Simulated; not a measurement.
# Cu2O (Cuprite) (Pn-3m): a series of runs

The runs below take Cu2O (Cuprite) through relaxation of cell and atoms, with LDA, PBEsol+U.

Program: an electronic-structure code. These are calculated values, not measurements. Logs are shortened: lines on timing, memory, paths and dates and some standing lists are left out, and cuts for length are marked.

### 1 The crystal as given

Symmetry: Pn-3m, No. 224, cubic system. Conventional cell: a = 4.260 Å, b = 4.260 Å, c = 4.260 Å, α = 90.00°, β = 90.00°, γ = 90.00°. Around Cu (site symmetry -3m) lie 2 O at 1.84 Å. Around O (site symmetry -43m) lie 4 Cu at 1.84 Å.

### 2 Relaxation of cell and atoms, LDA

input.yaml

```yaml
crystal:
  lattice:
    - [4.26, 0.0, 0.0]
    - [0.0, 4.26, 0.0]
    - [0.0, 0.0, 4.26]
  atoms:
    - { symbol: Cu, position: [0.75, 0.25, 0.75] }
    - { symbol: Cu, position: [0.75, 0.75, 0.25] }
    - { symbol: Cu, position: [0.25, 0.75, 0.75] }
    - { symbol: Cu, position: [0.25, 0.25, 0.25] }
    - { symbol: O, position: [0.5, 0.5, 0.5] }
    - { symbol: O, position: [0.0, 0.0, 0.0] }
hamiltonian:
  xc: lda
  pseudopotentials: { kind: paw }
kpoints:
  mp_grid: { grid: [6, 6, 6] }
scf:
  occupations: { method: fermi_dirac, width: 0.05 }
output:
  forces: true
  stress: true
relax:
  f_tol: 0.01
  max_steps: 40
  cell: { stress_tol: 0.05 }
```

Potentials or basis: built-in PAW.

Launch:

```bash
dft run input.yaml --threads 2 --pin off --max-ram 5120MiB --backend cpu --events-out ev --progress --plain --runs-dir out
```

The program printed:

```text
Warning: RAYON_NUM_THREADS=2 ignored (pool sized by the plan → 2); use --threads N
Engine: dft, x86_64-unknown-linux-gnu
Pseudopotentials: kind: paw
Pseudopotential: Cu, paw, valence charge 19, recommended cutoff 420 eV (normal), Cu.paw
Pseudopotential: O, paw, valence charge 6, recommended cutoff 420 eV (normal), O.paw
Functional definition: SPW92
  exchange = slater_x
  correlation = pw_c
Crystal: 6 atoms, lattice volume = 77.309 Å³
Basis set: ecut = 420 eV, 1503 PW (Γ)
Bands: 53, of which v1, the nominal top of the filled ones, is band 44 counted from 1 (43 counted from 0)
Symmetry: 48 space group operations
Space group: Pn-3m (ITA 224), of the structure as read, at distance tolerance 4.3e-5 Å
k-points: 20 of 216
Non-local potential: Cu, projectors of the file, l = 0: 3, l = 1: 2, l = 2: 3, l = 3: 1
Non-local potential: O, projectors of the file, l = 0: 2, l = 1: 2, l = 2: 1
PAW form: soft (Blöchl's): semilocal exchange-correlation on the pseudo side does not see the compensation charge
PAW frozen core: Cu, regenerated for the run's functional, and the local potential with it (the file was generated under x = pbe(κ = 0.804, μ = 0.2195149727645171), c = pbe(β = 0.06672455060314922))
PAW frozen core: O, regenerated for the run's functional, and the local potential with it (the file was generated under x = pbe(κ = 0.804, μ = 0.2195149727645171), c = pbe(β = 0.06672455060314922))
PAW one-centre angular grid: Cu, 590 points (default); XC on 64 Gauss nodes
PAW one-centre angular grid: O, 110 points (default); XC on 64 Gauss nodes
Initial density: superposition of atomic densities (neutral atoms: chi_scale 0, normalization atom), corrected by the library's trained network
Initial wavefunctions: pseudopotential atomic-orbital guess
Functional: x = slater, c = lda
SCF iter   1: F=—  HF=-27330.535587 eV  |F-HF|=—  |Δ(HF+E_count)|=         —  Δρ=2.37e-2  dr2=2.62e-1  ethr=1.77e-3  ⟨swp⟩=6.1  Hψ=3863  notcnv=0  defer=3
preconditioner: auto → Resta (q_TF=auto, 2.788 Å⁻¹)  ε∞=11.3  [insulator: Δε(μ)=0.528 eV  Ē_g=9.870 eV  σ=0.050 eV  W_gap=0.99  n_scr=26 (ndim 8)  ℏωp=31.6 eV  f_vac=0.023  D(μ)=0.00/eV (n_scr^D=0)  ε∞_Penn≈11.3]
SCF iter   2: F=—  HF=-27330.494999 eV  |F-HF|=—  |Δ(HF+E_count)|=   4.06e-2  Δρ=1.14e-2  dr2=5.91e-2  ethr=2.98e-4  ⟨swp⟩=2.0  Hψ=1867  notcnv=0  defer=54
SCF iter   3: F=—  HF=-27330.473463 eV  |F-HF|=—  |Δ(HF+E_count)|=   2.15e-2  Δρ=5.17e-3  dr2=1.01e-2  ethr=6.72e-5  ⟨swp⟩=2.0  Hψ=1852  notcnv=0  defer=54
SCF iter   4: F=—  HF=-27330.471589 eV  |F-HF|=—  |Δ(HF+E_count)|=   1.87e-3  Δρ=1.83e-3  dr2=1.29e-3  ethr=1.15e-5  ⟨swp⟩=2.4  Hψ=1572  notcnv=0  defer=54
SCF iter   5: F=—  HF=-27330.471202 eV  |F-HF|=—  |Δ(HF+E_count)|=   3.87e-4  Δρ=3.12e-4  dr2=5.63e-5  ethr=1.47e-6  ⟨swp⟩=2.6  Hψ=1494  notcnv=0  defer=54
SCF iter   6: F=—  HF=-27330.471205 eV  |F-HF|=—  |Δ(HF+E_count)|=   2.66e-6  Δρ=5.36e-5  dr2=1.30e-6  ethr=6.40e-8  ⟨swp⟩=2.0  Hψ=1501  notcnv=0  defer=54
SCF iter   7: F=—  HF=-27330.471205 eV  |F-HF|=—  |Δ(HF+E_count)|=   6.60e-8  Δρ=2.91e-5  dr2=3.71e-7  ethr=1.48e-9  ⟨swp⟩=2.0  Hψ=1732  notcnv=0  defer=54
SCF iter   8: F=-27330.471205 eV  HF=-27330.471205 eV  |F-HF|=5.78e-9  |Δ(HF+E_count)|=   5.67e-8  Δρ=4.28e-6  dr2=1.44e-8  ethr=1.14e-10  ⟨swp⟩=2.9  Hψ=3683  notcnv=0
SCF 1 converged in 8 iterations: F = -27330.471205 eV  dr2 = 1.44e-8
relax step   1: F+E_penalty+E_count = -27330.47120504 eV  Δ(F+E_penalty+E_count) = +0.000e0 eV  max|allowed force component| = 3.469e-18 eV/Å  Δτ_max = 0.0000 Å  P = -8.389 GPa  Ω = 77.309 Å³  (8 SCF iters, dr2 threshold 1.00e-7 eV, accepted)
Crystal: 6 atoms, lattice volume = 74.865 Å³
Basis set: ecut = 420 eV, 1419 PW (Γ)
Initial density: handed on by an earlier stage of this run
Initial wavefunctions: those handed on with the density
iter 1 solved again at ethr=4.02e-5 eV; its pass at ethr=3.10e-3 eV (dr2=3.54e-2 eV) is discarded
SCF iter   1: F=—  HF=-27330.585804 eV  |F-HF|=—  |Δ(HF+E_count)|=         —  Δρ=8.80e-3  dr2=3.59e-2  ethr=4.02e-5  ⟨swp⟩=1.8  Hψ=4285  notcnv=0
preconditioner: auto → Resta (q_TF=auto, 2.803 Å⁻¹)  ε∞=11.0  [insulator: Δε(μ)=0.615 eV  Ē_g=10.169 eV  σ=0.050 eV  W_gap=0.99  n_scr=26 (ndim 8)  ℏωp=32.1 eV  f_vac=0.015  D(μ)=0.00/eV (n_scr^D=0)  ε∞_Penn≈11.0]
SCF iter   2: F=—  HF=-27330.582761 eV  |F-HF|=—  |Δ(HF+E_count)|=   3.04e-3  Δρ=4.93e-3  dr2=8.72e-3  ethr=4.02e-5  ⟨swp⟩=2.5  Hψ=1820  notcnv=0
SCF iter   3: F=—  HF=-27330.578863 eV  |F-HF|=—  |Δ(HF+E_count)|=   3.90e-3  Δρ=1.56e-3  dr2=1.46e-3  ethr=9.90e-6  ⟨swp⟩=2.2  Hψ=2056  notcnv=0
SCF iter   4: F=—  HF=-27330.578460 eV  |F-HF|=—  |Δ(HF+E_count)|=   4.03e-4  Δρ=3.71e-4  dr2=6.45e-5  ethr=1.66e-6  ⟨swp⟩=2.4  Hψ=1699  notcnv=0  defer=1
SCF iter   5: F=—  HF=-27330.578536 eV  |F-HF|=—  |Δ(HF+E_count)|=   7.53e-5  Δρ=3.26e-4  dr2=5.08e-5  ethr=7.33e-8  ⟨swp⟩=2.0  Hψ=1581  notcnv=0  defer=1
SCF iter   6: F=—  HF=-27330.578546 eV  |F-HF|=—  |Δ(HF+E_count)|=   1.03e-5  Δρ=4.77e-5  dr2=1.82e-6  ethr=5.77e-8  ⟨swp⟩=2.0  Hψ=1508  notcnv=0  defer=1
SCF iter   7: F=-27330.578546 eV  HF=-27330.578546 eV  |F-HF|=2.70e-8  |Δ(HF+E_count)|=   1.78e-7  Δρ=1.42e-5  dr2=1.25e-7  ethr=6.82e-10  ⟨swp⟩=4.0  Hψ=3468  notcnv=0
SCF 2 converged in 7 iterations: F = -27330.578546 eV  dr2 = 1.25e-7
relax step   2: F+E_penalty+E_count = -27330.57854591 eV  Δ(F+E_penalty+E_count) = -1.073e-1 eV  max|allowed force component| = 3.971e-17 eV/Å  Δτ_max = 0.0000 Å  P = -4.546 GPa  Ω = 74.865 Å³  energy of the carried Pulay correction = +7.825e-3 eV  (7 SCF iters, dr2 threshold 6.00e-7 eV, accepted)
Crystal: 6 atoms, lattice volume = 72.168 Å³
Basis set: ecut = 420 eV, 1365 PW (Γ)
iter 1 solved again at ethr=5.42e-5 eV; its pass at ethr=3.10e-3 eV (dr2=4.77e-2 eV) is discarded
[... 29 lines left out ...]
SCF iter   5: F=—  HF=-27330.610273 eV  |F-HF|=—  |Δ(HF+E_count)|=   1.69e-7  Δρ=6.21e-6  dr2=1.12e-8  ethr=7.73e-10  ⟨swp⟩=2.0  Hψ=1443  notcnv=0
SCF iter   6: F=—  HF=-27330.610273 eV  |F-HF|=—  |Δ(HF+E_count)|=   1.48e-9  Δρ=3.15e-6  dr2=3.98e-9  ethr=1.27e-11  ⟨swp⟩=2.0  Hψ=1875  notcnv=0
SCF iter   7: F=—  HF=-27330.610273 eV  |F-HF|=—  |Δ(HF+E_count)|=  8.15e-10  Δρ=6.16e-7  dr2=1.74e-10  ethr=4.52e-12  ⟨swp⟩=2.6  Hψ=1443  notcnv=0
SCF iter   8: F=-27330.610273 eV  HF=-27330.610273 eV  |F-HF|=3.64e-11  |Δ(HF+E_count)|=  2.91e-11  Δρ=1.82e-7  dr2=1.79e-11  ethr=1.00e-12  ⟨swp⟩=4.0  Hψ=3382  notcnv=0
SCF 5 converged in 8 iterations: F = -27330.610273 eV  dr2 = 1.79e-11
relax step   5: F+E_penalty+E_count = -27330.61027282 eV  Δ(F+E_penalty+E_count) = +1.138e-2 eV  max|allowed force component| = 1.889e-17 eV/Å  Δτ_max = 0.0000 Å  P = -0.286 GPa  Ω = 72.473 Å³  stress off target by 2.86e-1 GPa  SCF on the basis re-selected at this cell (its energy is not comparable with the rows above)  (8 SCF iters)
basis re-selected at this cell: Δ(F+E_penalty+E_count) = +1.138e-2 eV, ΔP = -0.252 GPa vs the last step (what re-selecting the basis moved, of the pressure what is left beyond the Pulay correction that the steps carried, after the strain that the cell walked since its last selection, with what the two solves' SCF thresholds leave and, on support functions, any second-order correction that the steps lacked; it is no measure of the basis error at this ecutwfc). This SCF's stress stands 2.86e-1 GPa from its target on what of the cell is left free (relax.cell.stress_tol is 5.00e-2 GPa) and its largest allowed force component is 1.89e-17 eV/Å (relax.f_tol is 1.00e-2 eV/Å): not within both, so this SCF does not close the relaxation
Crystal: 6 atoms, lattice volume = 72.335 Å³
iter 1 solved again at ethr=1.60e-7 eV; its pass at ethr=3.10e-3 eV (dr2=1.41e-4 eV) is discarded
SCF iter   1: F=—  HF=-27330.610860 eV  |F-HF|=—  |Δ(HF+E_count)|=         —  Δρ=5.51e-4  dr2=1.37e-4  ethr=1.60e-7  ⟨swp⟩=2.5  Hψ=4168  notcnv=0
preconditioner: auto → Resta (q_TF=auto, 2.819 Å⁻¹)  ε∞=10.8  [insulator: Δε(μ)=0.707 eV  Ē_g=10.459 eV  σ=0.050 eV  W_gap=1.00  n_scr=26 (ndim 8)  ℏωp=32.7 eV  f_vac=0.011  D(μ)=0.00/eV (n_scr^D=0)  ε∞_Penn≈10.8]
SCF iter   2: F=—  HF=-27330.610847 eV  |F-HF|=—  |Δ(HF+E_count)|=   1.36e-5  Δρ=2.96e-4  dr2=2.96e-5  ethr=1.56e-7  ⟨swp⟩=2.0  Hψ=1530  notcnv=0
SCF iter   3: F=—  HF=-27330.610833 eV  |F-HF|=—  |Δ(HF+E_count)|=   1.38e-5  Δρ=9.72e-5  dr2=5.49e-6  ethr=3.36e-8  ⟨swp⟩=2.0  Hψ=1879  notcnv=0
SCF iter   4: F=—  HF=-27330.610832 eV  |F-HF|=—  |Δ(HF+E_count)|=   1.42e-6  Δρ=2.33e-5  dr2=2.42e-7  ethr=6.24e-9  ⟨swp⟩=2.4  Hψ=1419  notcnv=0
SCF iter   5: F=-27330.610832 eV  HF=-27330.610832 eV  |F-HF|=1.74e-8  |Δ(HF+E_count)|=   2.51e-7  Δρ=2.10e-5  dr2=1.81e-7  ethr=2.33e-10  ⟨swp⟩=4.0  Hψ=3654  notcnv=0
SCF 6 converged in 5 iterations: F = -27330.610832 eV  dr2 = 1.81e-7
relax step   6: F+E_penalty+E_count = -27330.61083191 eV  Δ(F+E_penalty+E_count) = -5.591e-4 eV  max|allowed force component| = 3.200e-17 eV/Å  Δτ_max = 0.0000 Å  P = +0.000 GPa  Ω = 72.335 Å³  energy of the carried Pulay correction = +4.354e-4 eV  (5 SCF iters, dr2 threshold 2.05e-7 eV, accepted)
iter 1 solved again at ethr=8.73e-8 eV; its pass at ethr=3.10e-3 eV (dr2=7.68e-5 eV) is discarded
SCF iter   1: F=—  HF=-27330.610209 eV  |F-HF|=—  |Δ(HF+E_count)|=         —  Δρ=3.46e-5  dr2=3.03e-7  ethr=8.73e-8  ⟨swp⟩=3.0  Hψ=6312  notcnv=0
preconditioner: auto → Resta (q_TF=auto, 2.819 Å⁻¹)  ε∞=10.8  [insulator: Δε(μ)=0.707 eV  Ē_g=10.461 eV  σ=0.050 eV  W_gap=1.00  n_scr=26 (ndim 8)  ℏωp=32.7 eV  f_vac=0.013  D(μ)=0.00/eV (n_scr^D=0)  ε∞_Penn≈10.8]
SCF iter   2: F=—  HF=-27330.610197 eV  |F-HF|=—  |Δ(HF+E_count)|=   1.14e-5  Δρ=1.30e-5  dr2=4.02e-8  ethr=3.44e-10  ⟨swp⟩=2.1  Hψ=1908  notcnv=0
SCF iter   3: F=—  HF=-27330.610197 eV  |F-HF|=—  |Δ(HF+E_count)|=   2.05e-8  Δρ=1.68e-5  dr2=9.82e-8  ethr=4.57e-11  ⟨swp⟩=2.0  Hψ=1875  notcnv=0
SCF iter   4: F=—  HF=-27330.610197 eV  |F-HF|=—  |Δ(HF+E_count)|=   8.88e-9  Δρ=6.26e-6  dr2=1.54e-8  ethr=4.57e-11  ⟨swp⟩=2.0  Hψ=1932  notcnv=0
SCF iter   5: F=—  HF=-27330.610197 eV  |F-HF|=—  |Δ(HF+E_count)|=   5.25e-9  Δρ=1.42e-6  dr2=8.52e-10  ethr=1.75e-11  ⟨swp⟩=2.0  Hψ=1572  notcnv=0
SCF iter   6: F=—  HF=-27330.610197 eV  |F-HF|=—  |Δ(HF+E_count)|=  7.86e-10  Δρ=8.45e-7  dr2=4.15e-10  ethr=1.00e-12  ⟨swp⟩=2.0  Hψ=1580  notcnv=0
SCF iter   7: F=-27330.610197 eV  HF=-27330.610197 eV  |F-HF|=7.28e-12  |Δ(HF+E_count)|=  5.82e-11  Δρ=1.83e-7  dr2=1.56e-11  ethr=1.00e-12  ⟨swp⟩=3.0  Hψ=3941  notcnv=0
SCF 7 converged in 7 iterations: F = -27330.610197 eV  dr2 = 1.56e-11
relax step   7: F+E_penalty+E_count = -27330.61019736 eV  Δ(F+E_penalty+E_count) = +6.345e-4 eV  max|allowed force component| = 3.893e-17 eV/Å  Δτ_max = 0.0000 Å  P = -0.006 GPa  Ω = 72.335 Å³  stress off target by 5.92e-3 GPa  SCF on the basis re-selected at this cell (its energy is not comparable with the rows above)  (7 SCF iters)
basis re-selected at this cell: Δ(F+E_penalty+E_count) = +6.345e-4 eV, ΔP = -0.006 GPa vs the last step (what re-selecting the basis moved, of the pressure what is left beyond the Pulay correction that the steps carried, after the strain that the cell walked since its last selection, with what the two solves' SCF thresholds leave and, on support functions, any second-order correction that the steps lacked; it is no measure of the basis error at this ecutwfc). This SCF's stress stands 5.92e-3 GPa from its target on what of the cell is left free (relax.cell.stress_tol is 5.00e-2 GPa) and its largest allowed force component is 3.89e-17 eV/Å (relax.f_tol is 1.00e-2 eV/Å): within both
SCF converged after 7 iterations
Free energy (F): -27330.610197 eV
Harris-Foulkes:  -27330.610197 eV  (|F-HF|=7.28e-12)
Internal energy: -27330.610180 eV  (E = F + TS)
E sigma→0 (E₀):  -27330.610189 eV
Entropy (-TS):   -0.000018 eV (-0.003 meV/atom)
Fermi energy:    12.136334 eV
--- Per-component energies (eV) ---
  E_band       = -1772.299191
  E_kinetic    = 1548.496325
  E_local      = -19277.944062  (includes V_loc(G=0)·N_el)
  E_nonlocal   = 1692.692926
  E_hartree    = 8401.355613
  E_xc         = -496.220472
  E_vxc        = -641.943879  (∫ρ·V_xc dr)
  E_paw        = -6676.177365  (= ΣΔE_a)
  E_vpaw       = -1896.317370  (= ΣTr[D̂ρ^β])
  E_aug_tail   = 0.006124  (compensation charges beyond the density's cutoff)
  E_ewald      = -12524.811751
  E_core_change = 1.992483  (= ΣΔE_core)
  E_smearing   = -0.000018  (= −TS)
  E_closure    = 0.000000  (closes the sum)
  Σ components = -27330.610197   (vs F -27330.610197, Δ=0.00e0)
--- Forces (eV/Å), atoms counted from 1 ---
  atom   1  Cu    -0.00000000     0.00000000     0.00000000
  atom   2  Cu    -0.00000000     0.00000000     0.00000000
  atom   3  Cu     0.00000000     0.00000000    -0.00000000
  atom   4  Cu    -0.00000000     0.00000000     0.00000000
  atom   5  O     -0.00000000     0.00000000    -0.00000000
  atom   6  O      0.00000000    -0.00000000     0.00000000
  max |Σ_I F_I| component: 2.31e-18 eV/Å
--- Stress (GPa, compression-positive) ---
       -0.005920       0.000000      -0.000000
        0.000000      -0.005920       0.000000
       -0.000000       0.000000      -0.005920
  P = ⅓ Tr σ = -0.0059 GPa (-0.059 kbar)
--- Relaxed structure (5 steps of the walk, 5 accepted, 2 SCFs on fresh bases) ---
  F+E_penalty+E_count = -27330.61019736 eV   max|allowed force component| = 3.893e-17 eV/Å   (the final SCF, on the basis selected at the relaxed cell)
  cell:  # Å, volume = 72.3354 Å³
    - [4.16661783174503, 1.6049416203226966e-34, -1.3642003772742921e-34]
    - [6.66050772433919e-34, 4.16661783174503, 8.024708101613482e-35]
    - [-6.50001356230692e-34, 8.024708101613482e-35, 4.16661783174503]
  atoms:
    - { symbol: Cu, position: [0.75, 0.24999999999999997, 0.75] }
    - { symbol: Cu, position: [0.75, 0.75, 0.24999999999999997] }
    - { symbol: Cu, position: [0.24999999999999997, 0.75, 0.75] }
    - { symbol: Cu, position: [0.24999999999999997, 0.24999999999999997, 0.24999999999999997] }
    - { symbol: O, position: [0.49999999999999994, 0.49999999999999994, 0.49999999999999994] }
    - { symbol: O, position: [-8.284981682561982e-35, 6.338931469140813e-35, -7.473127153021064e-35] }
```

Run time: 10 s. Hardware: 2 threads of INTEL XEON PLATINUM 8581C at 2.10GHz (Emerald Rapids), shared host; peak memory 0.45 GiB.

Results:

```
Free energy                            : -27330.6102 eV
Relaxed volume                         : 12.06 Å³/atom
Relaxed cell                           : a = 4.167 Å, b = 4.167 Å, c = 4.167 Å, α = 90.00°, β = 90.00°, γ = 90.00°
Space group after relaxing (to 0.05 Å) : Pn-3m (No. 224)
Energy gained by relaxing              : 23.2 meV/atom
Ionic steps                            : 7
Pressure after relaxing                : 0.0 GPa
Band gap on the k mesh                 : 0.71 eV
```

Step by step:
| step | energy change (eV) | largest force (eV/Å) | volume (Å³) |
| --- | --- | --- | --- |
| 1 | 0.0000 | 0.0000 | 77.31 |
| 2 | -0.1073 | 0.0000 | 74.87 |
| 3 | -0.1509 | 0.0000 | 72.17 |
| 4 | -0.1504 | 0.0000 | 72.47 |
| 5 | -0.1391 | 0.0000 | 72.47 |
| 6 | -0.1396 | 0.0000 | 72.34 |
| 7 | -0.1390 | 0.0000 | 72.34 |

Final structure:
```xyz
6
Lattice="4.1666 0.0000 0.0000 0.0000 4.1666 0.0000 0.0000 0.0000 4.1666" Properties=species:S:1:pos:R:3 pbc="T T T"
Cu    3.1250    1.0417    3.1250
Cu    3.1250    3.1250    1.0417
Cu    1.0417    3.1250    3.1250
Cu    1.0417    1.0417    1.0417
O     2.0833    2.0833    2.0833
O     0.0000    0.0000    0.0000
```

Caveat: the plane-wave basis is chosen anew once the cell has moved, so the energies of steps on either side of that aren't comparable; the pressure holds a Pulay correction of +0.5 GPa for the finite cutoff; the PAW data sets come from PBE, with cores solved anew for the run's functional, which leaves a small shift of forces and pressure. Zero-point motion and thermal expansion aren't in these numbers.

### 3 Relaxation of cell and atoms, PBEsol+U

input.yaml, as its differences from that of step 2:

```diff
@@ -13,4 +13,5 @@
 hamiltonian:
-  xc: lda
+  xc: pbesol
   pseudopotentials: { kind: paw }
+  hubbard: { sites: [{ species: Cu, l: d, u_eff: 3.0 }] }
 kpoints:
```

Potentials or basis: built-in PAW.

Launch:

```bash
dft run input.yaml --threads 2 --pin off --max-ram 5120MiB --backend cpu --events-out ev --progress --plain --runs-dir out
```

It took 9.1 s on 2 threads of INTEL XEON PLATINUM 8581C at 2.10GHz (Emerald Rapids), shared host; peak memory 0.49 GiB.

It converged, with:

```yaml
Free_energy: -27472.2417 eV
Relaxed_volume: 12.73 Å³/atom
Relaxed_cell: a = 4.243 Å, b = 4.243 Å, c = 4.243 Å, α = 90.00°, β = 90.00°, γ = 90.00°
Space_group_after_relaxing_to_0.05_Å: Pn-3m (No. 224)
Energy_gained_by_relaxing: 0.7 meV/atom
Ionic_steps: 4
Pressure_after_relaxing: 0.0 GPa
Band_gap_on_the_k_mesh: 0.73 eV
```

Step by step:
```
step  energy change (eV)  largest force (eV/Å)  volume (Å³)
   1              0.0000                0.0000        77.31
   2             -0.0040                0.0000        76.89
   3             -0.0064                0.0000        76.41
   4             -0.0044                0.0000        76.41
```

Final structure:
```xyz
6
Lattice="4.2434 0.0000 0.0000 0.0000 4.2434 0.0000 0.0000 0.0000 4.2434" Properties=species:S:1:pos:R:3 pbc="T T T"
Cu    3.1825    1.0608    3.1825
Cu    3.1825    3.1825    1.0608
Cu    1.0608    3.1825    3.1825
Cu    1.0608    1.0608    1.0608
O     2.1217    2.1217    2.1217
O     0.0000    0.0000    0.0000
```

Eigenvalues of the final occupation matrices:
```tsv
site	spin	trace	eigenvalues
site 1	1	4.85	0.87 0.99 0.99 1.00 1.00
site 2	1	4.85	0.87 0.99 0.99 1.00 1.00
site 3	1	4.85	0.87 0.99 0.99 1.00 1.00
site 4	1	4.85	0.87 0.99 0.99 1.00 1.00
```

Caveat: the plane-wave basis is chosen anew once the cell has moved, so the energies of steps on either side of that aren't comparable; the pressure holds a Pulay correction of +0.4 GPa for the finite cutoff; the PAW data sets come from PBE, with cores solved anew for the run's functional, which leaves a small shift of forces and pressure. A k mesh can miss the band edges.
